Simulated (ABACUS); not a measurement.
The system is CaS (Oldhamite).

```
Ca S
1.0
     0.00000    2.84300    2.84300
     2.84300    0.00000    2.84300
     2.84300    2.84300    0.00000
Ca S
1 1
Direct
  0.00000 0.00000 0.00000
  0.50000 0.50000 0.50000
```

```yaml
Program: ABACUS 3.10.1
Task: single point
Functional: PBE
Potentials_or_basis: PseudoDojo NC SR 0.4.1 PBE standard
Cutoff: 925 eV
Density_cutoff: 3701 eV
Basis: plane waves
k_mesh: 8 × 8 × 8
Occupations: fermi-dirac, width 0.05 eV
Spin: no spin polarisation
```

On this cell: pressure 0.7 GPa; largest force zero by symmetry; band gap on the k mesh 2.35 eV, indirect (least direct gap 3.16 eV).

The same run follows on a disturbed copy (atoms moved at random, drawn with an rms of 0.05 Å):

```xyz
2
Lattice="0.0000 2.8430 2.8430 2.8430 0.0000 2.8430 2.8430 2.8430 0.0000" Properties=species:S:1:pos:R:3 pbc="T T T"
Ca    0.0065   -0.0216   -0.0003
S     2.8451    2.8682    2.8768
```

Q: What changes?

A: The energy moves by +2.7 meV/atom; pressure 0.8 GPa; largest force 0.187 eV/Å; band gap on the k mesh 2.37 eV, indirect (least direct gap 3.17 eV).

Forces in eV/Å, atoms in the order of the input:
```
Ca  -0.014  0.151  0.109
S    0.014 -0.151 -0.109
```

Stress tensor (GPa, compression positive):
```
 0.71  0.00  0.00
 0.00  0.88 -0.03
 0.00 -0.03  0.80
```

A k mesh can miss the band edges.

Run times: of two timed runs behind this (PBE single point; inputs of 2 atoms), the shorter took 9.4 s of wall time and the longer 53 s, on 4 MPI ranks of Intel Xeon Platinum 8375C (Ice Lake). Launch command: `OMP_NUM_THREADS=1 mpirun -np 4 abacus > log`. The hosts were shared with other jobs, which can slow a run.
